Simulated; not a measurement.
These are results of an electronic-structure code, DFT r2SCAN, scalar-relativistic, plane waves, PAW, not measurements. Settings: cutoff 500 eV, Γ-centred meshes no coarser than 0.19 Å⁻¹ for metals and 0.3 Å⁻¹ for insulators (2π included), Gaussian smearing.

Temperature and zero-point effects are left out. The comparison covers the computed candidates alone. The k mesh leaves about 4 meV/atom of noise in metals. Spin–orbit coupling is left out. No run is spin-polarised.

17 distinct structures were compared, and 3 of them are shown here.

Task: Order these relaxed structures of Au by energy, lowest first, with the energy over the lowest of them.
A.

Space group Fmmm (No. 69). a = 2.816 Å, b = 4.893 Å, c = 10.662 Å, α = 90.00°, β = 90.00°, γ = 90.00°
```tsv
atom	site	symmetry	x	y	z
Au	8i	mm2	0.5000	0.0000	0.6300
```

B.

Space group R-3m:H (No. 166). a = 2.909 Å, b = 2.909 Å, c = 21.572 Å, α = 90.00°, β = 90.00°, γ = 120.00°
```csv
atom,site,symmetry,x,y,z
Au,3a,-3m,0.0000,0.0000,0.0000
Au,6c,3m,0.0000,0.0000,0.2224
```

C.

Space group Im-3m (No. 229). a = 3.277 Å, b = 3.277 Å, c = 3.277 Å, α = 90.00°, β = 90.00°, γ = 90.00°
```csv
atom,site,symmetry,x,y,z
Au,2a,m-3m,0.0000,0.0000,0.0000
```

Result: B (0 meV/atom), C (12 meV/atom), A (38 meV/atom).

Time and hardware: 31 of the runs behind this (r2SCAN cell relaxation) took 9.1 s to 52 min of wall time each (median 91 s), on 1 to 8 threads of various AMD EPYC, Arm Neoverse and Intel Xeon processors (where recorded). Some hosts were shared, so the times are rough. The program was a development build.
